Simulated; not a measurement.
Runs of the program on InP. The structure is cubic, space group Fm-3m (No. 225). Conventional cell: a = 5.538 Å, b = 5.538 Å, c = 5.538 Å, α = 90.00°, β = 90.00°, γ = 90.00°. In (site symmetry m-3m) has 6 P at 2.77 Å as nearest neighbours. P (site symmetry m-3m) is surrounded by 6 In at 2.77 Å. Measurements of this composition are mostly on another form, of space group No. 216.

```csv
level,gap on the mesh (eV),pressure (GPa),relaxed volume (Å³/atom)
revPBE+D3(BJ),none,0.0,20.04
RPBE+D4,none,0.0,20.20
BLYP+D3(BJ),none,0.0,20.81
RPBE+D3(BJ),none,0.0,(b)
BLYP+D4,none,0.0,21.10
PBEsol+D3(BJ),none,0.0,(a)
PBEsol+D4,none,0.0,19.88
revPBE+D4,none,0.0,20.20
```

Alike in all rows: task relaxation of cell and atoms; potentials or basis built-in PAW; no spin polarisation; cell relaxed; k mesh 8 × 8 × 8; cutoff (eV) 420; smearing fermi-dirac 0.05 eV.

Task: Fill in the values left out.

Result: (a) 19.61; (b) 17.47.

Caveats: the plane-wave basis is chosen anew once the cell has moved, so the energies of steps on either side of that aren't comparable; pairwise dispersion overbinds metals, which lowers pressure and volume; the PAW data sets come from PBE, with cores solved anew for the run's functional, which leaves a small shift of forces and pressure; the volume moved by over 15 % (some runs).

A k mesh can miss the band edges, and the runs leave out spin-orbit coupling on In.

A gap of «none» marks a metal or a gap under the smearing width.

Runs at the PBE level aren't shown here.

Time and hardware: 8 timed runs behind this (inputs of 2 atoms) needed 2.5 to 4.1 s of wall time each (median 3.4 s), on 2 threads of Arm Neoverse V2. Of these: BLYP+D3(BJ) cell relaxation, 2.5 s; BLYP+D4 cell relaxation, 2.6 s; RPBE+D4 cell relaxation, 3.3 s; revPBE+D4 cell relaxation, 3.4 s; RPBE+D3(BJ) cell relaxation, 3.5 s; PBEsol+D4 cell relaxation, 4.1 s. Each time covers all that its run computed. The hosts were shared with other jobs. The program was a development build.
